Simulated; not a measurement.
**Relaxation: ZrW₂**

Launch command:

```bash
dft run input.yaml --threads 2 --pin off --max-ram 2560MiB --backend cpu --events-out ev --progress --plain --runs-dir out
```

input.yaml:

```yaml
crystal:
  lattice:
    - [0.0, 3.848168, 3.848168]
    - [3.848168, 0.0, 3.848168]
    - [3.848168, 3.848168, 0.0]
  atoms:
    - { symbol: Zr, position: [0.0, 0.0, 0.0] }
    - { symbol: Zr, position: [0.25, 0.25, 0.25] }
    - { symbol: W, position: [0.625, 0.625, 0.625] }
    - { symbol: W, position: [0.125, 0.625, 0.625] }
    - { symbol: W, position: [0.625, 0.625, 0.125] }
    - { symbol: W, position: [0.625, 0.125, 0.625] }
  symmetry: { tolerance: 0.0003 }
kpoints:
  mp_grid: { grid: [8, 8, 8], shift: [0, 0, 0] }
magnetization:
  spin_polarized: false
scf:
  occupations: { method: fermi_dirac }
  lower_state_search: "off"
hamiltonian:
  pseudopotentials: { kind: paw }
  xc: pbe
basis:
  ecutwfc: 420
  fft_grid_basis: typed
relax:
  max_steps: 40
  cell: { p_target: 0.0 }
  f_tol: 0.03
output:
  forces: true
  stress: true
  eigenvalues: true
  bader: true
  populations: true
  elf: true
  write_potential: true
  volumetric_format: npy
  dos:
    e_range: [-12, 8]
    de: 0.05
    projected: { site_lists: { W: [W], Zr: [Zr] } }
checkpoint:
  read: saved_state
```

Origin of the cell: a database entry, scaled a little.

The smearing width isn't typed, so it takes its default of 0.1 eV.

The saved state is a converged single point of the same cell.

Steps («new basis» is an SCF on plane waves selected anew at the same cell):

```tsv
step	ΔF (meV/atom)	max force component (eV/Å)	P (GPa)	volume (Å³)	SCF iterations	step was
1	0.0	0.000	-3.37	113.97	5	accepted
2	17.3	0.000	9.34	107.67	5	rejected
3	-3.4	0.000	-0.20	112.23	7	accepted
4	-3.4	0.000	0.00	112.12	3	accepted
5	-3.3	0.000	0.01	112.12	4	new basis
```

Before:

Space group Fd-3m (No. 227); the run's cell has a = 5.442 Å, b = 5.442 Å, c = 5.442 Å, α = 60.00°, β = 60.00°, γ = 60.00°. Shortest distances: W–W 2.72 Å, W–Zr 3.19 Å, Zr–Zr 3.33 Å.

The relaxed structure.

Space group Fd-3m (No. 227); the run's cell has a = 5.412 Å, b = 5.412 Å, c = 5.412 Å, α = 60.00°, β = 60.00°, γ = 60.00°. Shortest distances: W–W 2.71 Å, W–Zr 3.17 Å, Zr–Zr 3.31 Å.

```
CELL_PARAMETERS angstrom
0.00000 3.82720 3.82720
3.82720 0.00000 3.82720
3.82720 3.82720 0.00000
ATOMIC_POSITIONS crystal
Zr 0.00000 0.00000 0.00000
Zr 0.25000 0.25000 0.25000
W 0.62500 0.62500 0.62500
W 0.12500 0.62500 0.62500
W 0.62500 0.62500 0.12500
W 0.62500 0.12500 0.62500
```

| Property | Result |
| --- | --- |
| Free energy lowered by | 3.3 meV/atom |
| Volume change | -1.63 % |
| Final pressure | 0.01 GPa |
| Relaxation steps listed | 5 |
| Gap on the mesh | none (metal) |

Caveats: no moments, though an odd count or open d shells may carry them; no spin-orbit coupling, though heavy elements are present; the relaxation held the start's symmetry, so the end may be a saddle point.

It ran for 81 s on 2 threads of Arm Neoverse N1, on a shared host, peak memory 0.51 GiB, from a saved density.
